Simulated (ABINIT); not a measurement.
Li2S:

```
S Li
1.0
     0.00000    2.84450    2.84450
     2.84450    0.00000    2.84450
     2.84450    2.84450    0.00000
S Li
1 2
Direct
  0.00000 0.00000 0.00000
  0.75000 0.75000 0.75000
  0.25000 0.25000 0.25000
```

Base run:

| Item | Value |
| --- | --- |
| Program | ABINIT 10.8.3 (patched build) |
| Functional | rPW86PBE |
| Potentials or basis | JTH PAW PBE v2.0 |
| Cutoff | 544 eV |
| k mesh | 8 × 8 × 8 |
| Occupations | fermi-dirac, width 0.05 eV |
| Spin | no spin polarisation |

Its results: band gap on the k mesh 3.48 eV, indirect (least direct gap 4.34 eV); pressure 0.9 GPa.

Task: The run is repeated on the same cell with these changes: functional from rPW86PBE to WC. What comes out?

Result: Band gap on the k mesh 3.21 eV, indirect (least direct gap 4.09 eV); pressure -0.9 GPa.

Caveats: the PAW data sets were made with another functional, which shifts forces and pressure a little.

Wall time of the runs with 3 atoms in the input: rPW86PBE band structure, 43 s on one thread of Arm Neoverse V2; WC band structure, 47 s on one thread of Arm Neoverse V1. The times give a sense of scale, and aren't a controlled comparison. The hosts were shared with other jobs, which can slow a run.
